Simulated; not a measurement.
Ta2Si under changes of volume

One of the cells (16.041 Å³/atom); the others are scaled copies at fixed shape and fractional positions:

```
Ta Si
1.0
    -3.08776    3.08776    2.52364
     3.08776   -3.08776    2.52364
     3.08776    3.08776   -2.52364
Ta Si
4 2
Direct
  0.16359 0.66359 0.82719
  0.33641 0.16359 0.50000
  0.83641 0.33641 0.17281
  0.66359 0.83641 0.50000
  0.75000 0.75000 0.00000
  0.25000 0.25000 0.00000
```

The cell comes from a database or a generator and needn't be the stable form of this composition.

| Item | Value |
| --- | --- |
| Program | unnamed code |
| Functional | PBE |
| Potentials or basis | built-in PAW |
| Cutoff | 420 eV (not typed: the program's choice for these potentials) |
| k mesh | 7 × 7 × 7 |
| Occupations | fermi-dirac, width 0.05 eV |
| Spin | no spin polarisation |

```tsv
volume (Å³/atom)	energy over the lowest point (meV/atom)	pressure (GPa)	largest force (eV/Å)
15.078	?	?	?
15.399	31.84	12.9	0.203
15.720	11.50	7.6	0.151
16.041	1.21	2.8	0.105
16.362	0.00	-1.5	0.064
16.682	6.99	-5.4	0.027
17.003	21.40	-8.9	0.006
```

Task: What does the run at 15.078 Å³/atom give?

Result: Energy over the lowest point 63.31 meV/atom; pressure 18.7 GPa; largest force 0.261 eV/Å.

Worked out: A Birch-Murnaghan fit of order 3 (a polynomial in V^(-2/3)) to the other rows has its minimum at 16.25 Å³/atom with B0 = V·E''(V) = 215 GPa and B' = 4.1 at fixed shape and positions, which overstates the stiffness. It gives 63.32 meV/atom at 15.078 Å³/atom, against the run's 63.31, and -dE/dV = 18.7 GPa, against 18.7.

Energies are extrapolated to zero smearing.

Cost: 7 timed runs behind this (PBE single point; inputs of 6 atoms) took 4.2 to 6.3 s of wall time each (median 4.4 s), on 2 threads of Arm Neoverse V1. Launch command: `dft run input.yaml --threads 2 --pin off --max-ram 5120MiB --backend cpu --events-out ev --progress --plain --runs-dir out`. The hosts were shared, and the program was a development build.
